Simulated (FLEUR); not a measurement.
Crystal: PbO (Litharge).

```
CELL_PARAMETERS angstrom
3.99000 0.00000 0.00000
0.00000 3.99000 0.00000
0.00000 0.00000 5.01000
ATOMIC_POSITIONS crystal
Pb 0.50000 0.00000 0.76000
Pb 0.00000 0.50000 0.24000
O 0.50000 0.50000 0.00000
O 0.00000 0.00000 0.00000
```

Base run:

| Item | Value |
| --- | --- |
| Program | FLEUR MaX-R8.1 (later development tree) |
| Functional | LDA |
| Potentials or basis | all-electron |
| Basis | FLAPW |
| Kmax | 4.47 1/bohr |
| k mesh | 7 × 7 × 6 |
| Occupations | fermi-dirac, width 0.05 eV |
| Spin | no spin polarisation |

Its results: band gap on the k mesh 1.39 eV, indirect (least direct gap 2.29 eV).

Q: The run is repeated on the same cell with these changes: functional from LDA to r2SCAN. What comes out?

A: Band gap on the k mesh 1.72 eV, indirect (least direct gap 2.79 eV).

r2SCAN gives the wider gap, since meta-GGAs in the generalised Kohn-Sham scheme recover part of the derivative discontinuity.

Caveats: spin-orbit coupling is left out, which as a rule narrows the gap of such compounds by several tenths of an eV; the mesh misses the band edges, which the band path finds closer together; the meta-GGA is that of a development version, with a GGA for the radial functions and cores and without core tails (some runs).

Not every run made on this cell is shown here.

Wall time of the runs with 4 atoms in the input: r2SCAN band structure, 57 s on 4 MPI ranks of Intel Xeon 6975P-C (Granite Rapids); LDA band structure, 3.4 min on one thread of Arm Neoverse V2. Launch command of the longer: `inpgen -f crystal.txt -profile fastHighL; fleur_MPI; fleur_MPI (bands)`. This isn't a like-for-like benchmark. The hosts were shared with other jobs.
